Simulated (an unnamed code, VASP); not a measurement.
# CaF2 in VASP and in the unnamed code

The input INCAR:

```
  ALGO = Normal
  EDIFF = 1E-6
  ENCUT = 520
  GGA = PE
  ISIF = 2
  ISMEAR = 0
  LASPH = T
  LCHARG = T
  LELF = T
  LREAL = F
  LVHAR = T
  LWAVE = F
  NBANDS = 19
  NELM = 100
  PREC = Accurate
  SIGMA = 0.05
```

Contents of KPOINTS:

```
k-points
0
Gamma
  6 6 8
```

File POSCAR:

```
CaF2
1.0
    3.7495730000      0.0000000000      0.0000000000
    0.0000000000      3.7495730000      0.0000000000
    0.0000000000      0.0000000000      3.0228940000
Ca F
1 2
Direct
    0.0000000000      0.0000000000      0.5000000000
    0.0133348517      0.5000000000      0.0000000000
    0.5133348517      0.0000000000      0.0000000000
```

Input for the unnamed code:

```yaml
crystal:
  lattice:
    - [3.749573, 0.0, 0.0]
    - [0.0, 3.749573, 0.0]
    - [0.0, 0.0, 3.022894]
  atoms:
    - { symbol: Ca, position: [0.0, 0.0, 0.5] }
    - { symbol: F, position: [0.0133348517, 0.5, 0.0] }
    - { symbol: F, position: [0.5133348517, 0.0, 0.0] }
basis:
  ecutwfc: 420
kpoints:
  mp_grid: { grid: [6, 6, 8] }
hamiltonian:
  xc: pbe
scf:
  occupations: { method: gaussian, width: 0.05 }
output:
  forces: true
  stress: true
  eigenvalues: true
```

Change from the starting cell: all F atoms moved +0.050 Å, as atom 2 along Cartesian [1 0 0].

Alike in both runs: task single point; functional PBE; k mesh 6 × 6 × 8; occupations gaussian, width 0.05 eV; no spin polarisation.

```csv
,VASP,unnamed code
version,VASP 6.6.1,unnamed code
potentials or method,"VASP PAW PBE potentials, release 64 (Ca_sv, F)","scalar-relativistic, plane waves, PAW"
plane-wave cutoff (eV),520,420
valence electrons in the cell,24,24
```

The unnamed code gave:

- gap on the k mesh at the Fermi level (eV): 5.17
- least direct gap on the mesh (eV): 5.76
- pressure (GPa): -0.1
- largest component of the traceless stress (GPa): 0.12
- rms of the force components (eV/Å): 0.049

**Question.** What did VASP give for the same quantities?

**Answer.** gap on the k mesh at the Fermi level (eV): 5.15; least direct gap on the mesh (eV): 5.75; pressure (GPa): 0.1; largest component of the traceless stress (GPa): 0.11; rms of the force components (eV/Å): 0.055.

Atom by atom the forces differ by 0.006 eV/Å (rms over components).

A k mesh can miss the band edges.
